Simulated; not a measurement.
## SrSi2: frozen-core PAW against all-electron methods

```
Sr Si
1.0
    -2.21900    2.21900    6.91500
     2.21900   -2.21900    6.91500
     2.21900    2.21900   -6.91500
Sr Si
2 4
Cartesian
  0.0000 0.0000 0.0000
  0.0000 2.2190 3.4575
  0.0000 0.0000 5.7256
  2.2190 0.0000 2.2681
  2.2190 0.0000 4.6469
  0.0000 0.0000 8.1044
```

Atom numbers follow the list: Sr1, Sr2, Si3, Si4, Si5, Si6.

The cell is COD entry 1527358, as deposited and not checked against the literature; nothing was relaxed.

Methods: DFT, PBE, PAW with the program's default frozen-core files, scalar-relativistic; DFT, PBE, all-electron PAW with datasets made for the crystal, scalar-relativistic; DFT, PBE, all-electron LAPW, scalar-relativistic.

For PAW: a Γ-centred 11×11×11 k mesh, Fermi–Dirac smearing of 0.08 eV, cutoff 420 eV, no spin polarisation. The crystal-made all-electron datasets (AE datasets) take a cutoff of 220 eV at this cell. LAPW targets a basis error of 1 meV/atom. The runs share mesh, smearing and spin set-up. Plane-wave (PAW) pressures include the program's estimate of the Pulay term.

Stress and pressure are positive in compression.

Levels count from the Fermi level.

| quantity | PAW | AE datasets | LAPW |
| --- | --- | --- | --- |
| pressure (GPa) | 0.47 | 0.47 | 0.47 |
| stress xx (GPa) | 0.98 | 0.98 | 0.98 |
| stress zz (GPa) | -0.54 | -0.55 | -0.55 |
| force on Si3, z (eV/Å) | 0.370 | 0.369 | 0.369 |
| highest filled level at N (eV) | -0.192 | -0.192 | -0.193 |
| lowest empty level at N (eV) | 0.603 | 0.605 | 0.605 |
| highest filled level at Γ (eV) | -0.762 | -0.763 | -0.763 |
| lowest empty level at Γ (eV) | 0.590 | 0.591 | 0.592 |
| highest filled level at P (eV) | -1.527 | -1.527 | -1.527 |
| lowest empty level at P (eV) | 1.390 | 1.391 | 1.391 |

PAW's pressure differs from the LAPW value by about 0.01 GPa or less. Datasets made for the crystal and LAPW share parts of one code, so their agreement isn't an independent check.

Cost: 3 timed runs behind this (inputs of 6 atoms) took 28 s to 1.8 min of wall time each, on 2 threads of Arm Neoverse V2. Launch command: `dft run input.yaml --threads 2 --pin off --max-ram 6144MiB --backend cpu --events-out ev --progress --plain --runs-dir out`. The hosts were shared with other jobs. The program was a development build.
